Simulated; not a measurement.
# MoSe2 (P6_3/mmc): a series of runs

The runs below take MoSe2 through band structure, with revPBE, BLYP, r2SCAN.

Program: an electronic-structure code. These are calculated values, not measurements. Logs are shortened: lines on timing, memory, paths and dates and some standing lists are left out, and cuts for length are marked.

## 1. The crystal as given

It takes space group P6_3/mmc (No. 194, hexagonal). The conventional cell has a = 3.288 Å, b = 3.288 Å, c = 12.900 Å, α = 90.00°, β = 90.00°, γ = 120.00°. Mo (site symmetry -6m2) is surrounded by 6 Se at 2.49 Å. Se (site symmetry 3m) has 3 Mo at 2.49 Å as nearest neighbours.

## 2. Band structure, revPBE

input.yaml reads:

```yaml
crystal:
  lattice:
    - [3.288, 0.0, 0.0]
    - [-1.644, 2.8474915276, 0.0]
    - [0.0, 0.0, 12.9]
  atoms:
    - { symbol: Mo, position: [0.6666666667, 0.3333333333, 0.75] }
    - { symbol: Mo, position: [0.3333333333, 0.6666666667, 0.25] }
    - { symbol: Se, position: [0.6666666667, 0.3333333333, 0.375] }
    - { symbol: Se, position: [0.3333333333, 0.6666666667, 0.875] }
    - { symbol: Se, position: [0.6666666667, 0.3333333333, 0.125] }
    - { symbol: Se, position: [0.3333333333, 0.6666666667, 0.625] }
hamiltonian:
  xc: revpbe
  pseudopotentials: { kind: paw }
kpoints:
  mp_grid: { grid: [9, 9, 2] }
  band_path:
    path:
      - [[0.0, 0.0, 0.0], [0.5, 0.0, 0.0], [0.3333333333, 0.3333333333, 0.0], [0.0, 0.0, 0.0], [0.0, 0.0, 0.5], [0.5, 0.0, 0.5], [0.3333333333, 0.3333333333, 0.5], [0.0, 0.0, 0.5]]
      - [[0.5, 0.0, 0.5], [0.5, 0.0, 0.0]]
      - [[0.3333333333, 0.3333333333, 0.0], [0.3333333333, 0.3333333333, 0.5]]
    npoints: 14
scf:
  occupations: { method: fermi_dirac, width: 0.05 }
  n_extra_bands: 15
output:
  forces: true
  stress: true
  eigenvalues: true
  fatbands: true
```

Potentials or basis: built-in PAW.

The run is started by

```sh
$ dft run input.yaml --threads 2 --pin off --max-ram 5632MiB --backend cpu --events-out ev --progress --plain --runs-dir out
```

The program printed:

```text
Warning: RAYON_NUM_THREADS=2 ignored (pool sized by the plan → 2); use --threads N
scf.n_extra_bands = 15 over 46 filled bands (N_el = 92.0): the run solves 61 bands
Engine: dft, x86_64-unknown-linux-gnu
Pseudopotentials: kind: paw
Pseudopotential: Mo, paw, valence charge 14, recommended cutoff 420 eV (normal), Mo.paw
Pseudopotential: Se, paw, valence charge 16, recommended cutoff 420 eV (normal), Se.paw
Functional definition: revPBE
  parameter kappa = 1.245
  parameter beta = 0.06672455060314922
  exchange = pbe_x(kappa = kappa, mu = beta*pi^2/3)
  correlation = pbe_c(beta = beta)
Crystal: 6 atoms, lattice volume = 120.777 Å³
Basis set: ecut = 420 eV, 2395 PW (Γ), exchange–correlation on 48×48×180 points (8 copies of the dense FFT grid, shifted against one another)
Bands: 61, of which v1, the nominal top of the filled ones, is band 46 counted from 1 (45 counted from 0)
Symmetry: 24 space group operations
Space group: P63/mmc (ITA 194), of the structure as read, at distance tolerance 4.9e-5 Å
k-points: 24 of 162
Non-local potential: Mo, projectors of the file, l = 0: 3, l = 1: 2, l = 2: 2, l = 3: 1
Non-local potential: Se, projectors of the file, l = 0: 2, l = 1: 2, l = 2: 3, l = 3: 1
PAW form: soft (Blöchl's): semilocal exchange-correlation on the pseudo side does not see the compensation charge
PAW frozen core: Mo, regenerated for the run's functional, and the local potential with it (the file was generated under x = pbe(κ = 0.804, μ = 0.2195149727645171), c = pbe(β = 0.06672455060314922))
PAW frozen core: Se, regenerated for the run's functional, and the local potential with it (the file was generated under x = pbe(κ = 0.804, μ = 0.2195149727645171), c = pbe(β = 0.06672455060314922))
PAW one-centre angular grid: Mo, 590 points (default); XC on 64 Gauss nodes
PAW one-centre angular grid: Se, 590 points (default); XC on 64 Gauss nodes
Initial density: superposition of atomic densities (neutral atoms: chi_scale 0, normalization atom), corrected by the library's trained network
Initial wavefunctions: pseudopotential atomic-orbital guess
Functional: x = revpbe(κ = 1.245, μ = 0.2195149727645171), c = pbe(β = 0.06672455060314922)
SCF iter   1: F=—  HF=-31819.180959 eV  |F-HF|=—  |Δ(HF+E_count)|=         —  Δρ=5.07e-3  dr2=8.34e-3  ethr=1.77e-3  ⟨swp⟩=6.0  Hψ=5405  notcnv=0  defer=31
preconditioner: auto → Resta (q_TF=auto, 2.607 Å⁻¹)  ε∞=4.7  [insulator: Δε(μ)=0.898 eV  Ē_g=10.572 eV  σ=0.050 eV  W_gap=1.00  n_scr=40 (ndim 8)  ℏωp=20.3 eV  f_vac=0.059  D(μ)=0.00/eV (n_scr^D=0)  ε∞_Penn≈4.7]
SCF iter   2: F=—  HF=-31819.191236 eV  |F-HF|=—  |Δ(HF+E_count)|=   1.03e-2  Δρ=2.92e-3  dr2=2.85e-3  ethr=9.06e-6  ⟨swp⟩=2.1  Hψ=2247  notcnv=0  defer=92
SCF iter   3: F=—  HF=-31819.196459 eV  |F-HF|=—  |Δ(HF+E_count)|=   5.22e-3  Δρ=5.15e-4  dr2=4.97e-4  ethr=3.10e-6  ⟨swp⟩=2.0  Hψ=1901  notcnv=0  defer=92
SCF iter   4: F=—  HF=-31819.196538 eV  |F-HF|=—  |Δ(HF+E_count)|=   7.97e-5  Δρ=2.02e-4  dr2=8.07e-5  ethr=5.41e-7  ⟨swp⟩=2.5  Hψ=1967  notcnv=0  defer=92
SCF iter   5: F=—  HF=-31819.196544 eV  |F-HF|=—  |Δ(HF+E_count)|=   5.19e-6  Δρ=8.95e-5  dr2=2.02e-5  ethr=8.77e-8  ⟨swp⟩=2.1  Hψ=1729  notcnv=0  defer=92
SCF iter   6: F=—  HF=-31819.196559 eV  |F-HF|=—  |Δ(HF+E_count)|=   1.56e-5  Δρ=3.75e-5  dr2=4.81e-6  ethr=2.20e-8  ⟨swp⟩=2.5  Hψ=2177  notcnv=0  defer=92
SCF iter   7: F=—  HF=-31819.196563 eV  |F-HF|=—  |Δ(HF+E_count)|=   4.14e-6  Δρ=1.28e-5  dr2=6.75e-7  ethr=5.23e-9  ⟨swp⟩=2.0  Hψ=1737  notcnv=0  defer=92
SCF iter   8: F=-31819.196564 eV  HF=-31819.196564 eV  |F-HF|=3.54e-8  |Δ(HF+E_count)|=   4.96e-7  Δρ=2.45e-6  dr2=9.56e-9  ethr=1.09e-10  ⟨swp⟩=9.0  Hψ=7093  notcnv=0
SCF 1 converged in 8 iterations: F = -31819.196564 eV  dr2 = 9.56e-9
NSCF: frozen V_eff on 129 k-points
SCF converged after 8 iterations
Free energy (F): -31819.196564 eV
Harris-Foulkes:  -31819.196564 eV  (|F-HF|=3.54e-8)
Internal energy: -31819.196558 eV  (E = F + TS)
E sigma→0 (E₀):  -31819.196561 eV
Entropy (-TS):   -0.000005 eV (-0.001 meV/atom)
Fermi energy:    13.046594 eV
--- Per-component energies (eV) ---
  E_band       = -1621.506759
  E_kinetic    = 1365.332447
  E_local      = -12139.153518  (includes V_loc(G=0)·N_el)
  E_nonlocal   = -2102.063338
  E_hartree    = 5758.091896
  E_xc         = -788.956539
  E_vxc        = -856.544903  (∫ρ·V_xc dr)
  E_paw        = -14073.157924  (= ΣΔE_a)
  E_vpaw       = 594.745433  (= ΣTr[D̂ρ^β])
  E_aug_tail   = -0.002275  (compensation charges beyond the density's cutoff)
  E_ewald      = -9838.366413
  E_core_change = -0.920894  (= ΣΔE_core)
  E_smearing   = -0.000005  (= −TS)
  E_closure    = -0.000000  (closes the sum)
  Σ components = -31819.196564   (vs F -31819.196564, Δ=0.00e0)
--- Forces (eV/Å), atoms counted from 1 ---
  atom   1  Mo     0.00000000     0.00000000     0.00000000
  atom   2  Mo    -0.00000000    -0.00000000    -0.00000000
  atom   3  Se     0.00000000    -0.00000000     1.16246823
  atom   4  Se    -0.00000000     0.00000000     1.16246823
  atom   5  Se     0.00000000    -0.00000000    -1.16246823
  atom   6  Se     0.00000000     0.00000000    -1.16246823
  max |Σ_I F_I| component: 1.99e-17 eV/Å
--- Stress (GPa, compression-positive) ---
        7.969317       0.000000       0.000000
        0.000000       7.969317       0.000000
        0.000000       0.000000      13.506670
  P = ⅓ Tr σ = 9.8151 GPa (98.151 kbar)
--- Band table (eV; the first three rows and the last of 24) ---
  k-point 0: bands = ["-48.6343", "-48.6343", "-35.2404", "-35.2404", "-35.2404", "-35.2404", "-35.2399", "-35.2399", "-35.2399", "-35.2399", "-35.1983", "-35.1983", "-35.1981", "-35.1981", "-35.1969", "-35.1969", "-35.1967", "-35.1967", "-35.1814", "-35.1812", "-35.1782", "-35.1779", "-22.8093", "-22.8093", "-22.6348", "-22.6348", "-22.6348", "-22.6348", "-2.4101", "-2.1794", "-1.2992", "-0.9306", "6.0130", "7.0145", "9.3839", "9.7268", "9.7268", "9.7395", "9.7395", "10.7904", "10.7904", "10.8291", "10.8291", "11.5934", "11.7725", "12.6549", "15.0674", "15.0674", "15.1183", "15.1183", "15.3533", "15.3533", "15.5272", "15.5272", "17.9001", "18.2607", "20.5840", "20.7881", "21.0301", "22.6050", "22.8588"]
  k-point 1: bands = ["-48.6343", "-48.6343", "-35.2404", "-35.2404", "-35.2404", "-35.2404", "-35.2399", "-35.2399", "-35.2399", "-35.2399", "-35.1982", "-35.1982", "-35.1982", "-35.1982", "-35.1968", "-35.1968", "-35.1968", "-35.1968", "-35.1813", "-35.1813", "-35.1781", "-35.1781", "-22.8093", "-22.8093", "-22.6348", "-22.6348", "-22.6348", "-22.6348", "-2.3108", "-2.3108", "-1.1005", "-1.1005", "6.4323", "6.4323", "9.7331", "9.7331", "9.7331", "9.7331", "10.3170", "10.3170", "10.8098", "10.8098", "10.8098", "10.8098", "12.4593", "12.4593", "15.0849", "15.0849", "15.0849", "15.0849", "15.4478", "15.4478", "15.4478", "15.4478", "18.1097", "18.1097", "20.7747", "20.7747", "21.4957", "21.4957", "23.0591"]
  k-point 2: bands = ["-48.6315", "-48.6315", "-35.2403", "-35.2403", "-35.2400", "-35.2399", "-35.2399", "-35.2399", "-35.2394", "-35.2394", "-35.1984", "-35.1983", "-35.1982", "-35.1981", "-35.1972", "-35.1970", "-35.1969", "-35.1967", "-35.1812", "-35.1810", "-35.1779", "-35.1777", "-22.8018", "-22.8017", "-22.6681", "-22.6680", "-22.6422", "-22.6422", "-2.2362", "-2.0086", "-1.2045", "-0.8531", "6.2160", "7.2105", "9.0934", "9.3087", "9.3385", "9.8973", "9.9191", "10.1765", "10.5145", "10.5616", "10.9092", "11.5994", "11.9517", "12.3453", "14.7149", "14.7805", "14.8161", "15.0368", "15.0694", "15.2799", "15.3070", "15.4204", "18.7855", "19.0891", "20.8804", "21.4321", "22.0071", "22.3160", "22.6135"]
  k-point 23: bands = ["-48.6066", "-48.6066", "-35.2384", "-35.2384", "-35.2374", "-35.2374", "-35.2372", "-35.2372", "-35.2369", "-35.2369", "-35.2000", "-35.2000", "-35.1988", "-35.1988", "-35.1980", "-35.1980", "-35.1973", "-35.1973", "-35.1790", "-35.1790", "-35.1755", "-35.1755", "-22.8485", "-22.8485", "-22.8070", "-22.8070", "-22.7365", "-22.7365", "-0.2070", "-0.2070", "-0.0623", "-0.0623", "6.8526", "6.8526", "7.4442", "7.4442", "8.0034", "8.0034", "8.4057", "8.4057", "9.3215", "9.3215", "10.0451", "10.0451", "12.0826", "12.0826", "13.5554", "13.5554", "14.8938", "14.8938", "15.3884", "15.3884", "16.6638", "16.6638", "18.8831", "18.8831", "19.7443", "19.7443", "21.2780", "21.2780", "23.3284"]
```

Run time: 42 s. Hardware: 2 threads of Intel Xeon at 2.50GHz (Skylake/Cascade Lake), shared host; peak memory 0.71 GiB.

What came out:

* Free energy: -31819.1966 eV
* Pressure: 9.8 GPa
* Largest force: 1.162 eV/Å
* Band gap on the k mesh: 0.90 eV, indirect (least direct gap 1.38 eV)
* Band gap along the path: 0.89 eV, indirect (least direct gap 1.38 eV)

Forces in eV/Å, atoms in the order of the input:
```
Mo   0.000  0.000  0.000
Mo   0.000  0.000  0.000
Se   0.000  0.000  1.162
Se   0.000  0.000  1.162
Se   0.000  0.000 -1.162
Se   0.000  0.000 -1.162
```

Levels at the corners of the path, in eV from the valence-band top:
```csv
point,band 42,band 43,band 44,band 45,band 46,band 47,band 48,band 49,band 50,band 51
Γ,-1.83,-1.83,-1.06,-0.88,0.00,2.41,2.41,2.46,2.46,2.70
M,-2.24,-1.40,-1.31,-1.21,-1.20,1.38,1.42,1.75,2.00,2.79
K,-3.65,-2.47,-2.47,-0.65,-0.48,0.90,0.90,1.80,2.69,2.69
Γ,-1.83,-1.83,-1.06,-0.88,0.00,2.41,2.41,2.46,2.46,2.70
A,-1.85,-1.85,-1.85,-0.20,-0.20,2.43,2.43,2.43,2.43,2.79
L,-2.37,-1.30,-1.30,-1.25,-1.25,1.40,1.40,1.89,1.89,3.21
H,-3.33,-2.61,-2.61,-0.57,-0.57,0.90,0.90,2.24,2.24,2.73
A,-1.85,-1.85,-1.85,-0.20,-0.20,2.43,2.43,2.43,2.43,2.79
L,-2.37,-1.30,-1.30,-1.25,-1.25,1.40,1.40,1.89,1.89,3.21
M,-2.24,-1.40,-1.31,-1.21,-1.20,1.38,1.42,1.75,2.00,2.79
K,-3.65,-2.47,-2.47,-0.65,-0.48,0.90,0.90,1.80,2.69,2.69
H,-3.33,-2.61,-2.61,-0.57,-0.57,0.90,0.90,2.24,2.24,2.73
```

Caveat: the cell's inner coordinates are idealised or old, which leaves forces on the atoms; this functional lacks dispersion, which binds the layers, so the pressure and a relaxed spacing across them are unreliable; the PAW data sets come from PBE, with cores solved anew for the run's functional, which leaves a small shift of forces and pressure.

## 3. Band structure, BLYP

input.yaml, as its differences from that of step 2:

```diff
@@ -13,3 +13,3 @@
 hamiltonian:
-  xc: revpbe
+  xc: blyp
   pseudopotentials: { kind: paw }
@@ -30,2 +30,2 @@
   eigenvalues: true
-  fatbands: true
+  fatbands: false
```

Potentials or basis: built-in PAW.

The run is started by

```sh
$ dft run input.yaml --threads 2 --pin off --max-ram 5632MiB --backend cpu --events-out ev --progress --plain --runs-dir out
```

Wall time 28 s (2 threads of Intel Xeon at 2.50GHz (Skylake/Cascade Lake), shared host); peak memory 0.71 GiB.

It converged, with:

```yaml
Free_energy: -31861.9412 eV
Pressure: 14.9 GPa
Largest_force: 1.490 eV/Å
Band_gap_on_the_k_mesh: 0.88 eV, indirect (least direct gap 1.38 eV)
Band_gap_along_the_path: 0.88 eV, indirect (least direct gap 1.38 eV)
```

Forces on the atoms (eV/Å):
```
Mo   0.000  0.000  0.000
Mo   0.000  0.000  0.000
Se   0.000  0.000  1.490
Se   0.000  0.000  1.490
Se   0.000  0.000 -1.490
Se   0.000  0.000 -1.490
```

Stress tensor (GPa, compression positive):
```
13.81  0.00  0.00
 0.00 13.81  0.00
 0.00  0.00 17.21
```

Levels at the corners of the path, in eV from the valence-band top:
| point | band 42 | band 43 | band 44 | band 45 | band 46 | band 47 | band 48 | band 49 | band 50 | band 51 |
| --- | --- | --- | --- | --- | --- | --- | --- | --- | --- | --- |
| Γ | -1.83 | -1.83 | -1.04 | -0.88 | 0.00 | 2.38 | 2.38 | 2.44 | 2.44 | 2.64 |
| M | -2.23 | -1.40 | -1.22 | -1.20 | -1.14 | 1.33 | 1.38 | 1.71 | 1.95 | 2.78 |
| K | -3.58 | -2.47 | -2.47 | -0.65 | -0.50 | 0.88 | 0.88 | 1.81 | 2.63 | 2.63 |
| Γ | -1.83 | -1.83 | -1.04 | -0.88 | 0.00 | 2.38 | 2.38 | 2.44 | 2.44 | 2.64 |
| A | -1.85 | -1.85 | -1.85 | -0.19 | -0.19 | 2.40 | 2.40 | 2.40 | 2.40 | 2.73 |
| L | -2.37 | -1.30 | -1.30 | -1.17 | -1.17 | 1.35 | 1.35 | 1.84 | 1.84 | 3.21 |
| H | -3.26 | -2.61 | -2.61 | -0.58 | -0.58 | 0.88 | 0.88 | 2.24 | 2.24 | 2.67 |
| A | -1.85 | -1.85 | -1.85 | -0.19 | -0.19 | 2.40 | 2.40 | 2.40 | 2.40 | 2.73 |
| L | -2.37 | -1.30 | -1.30 | -1.17 | -1.17 | 1.35 | 1.35 | 1.84 | 1.84 | 3.21 |
| M | -2.23 | -1.40 | -1.22 | -1.20 | -1.14 | 1.33 | 1.38 | 1.71 | 1.95 | 2.78 |
| K | -3.58 | -2.47 | -2.47 | -0.65 | -0.50 | 0.88 | 0.88 | 1.81 | 2.63 | 2.63 |
| H | -3.26 | -2.61 | -2.61 | -0.58 | -0.58 | 0.88 | 0.88 | 2.24 | 2.24 | 2.67 |

Caveat: the cell's inner coordinates are idealised or old, which leaves forces on the atoms; this functional lacks dispersion, which binds the layers, so the pressure and a relaxed spacing across them are unreliable; the PAW data sets come from PBE, with cores solved anew for the run's functional, which leaves a small shift of forces and pressure.

(Continued in part 2 of 2.)
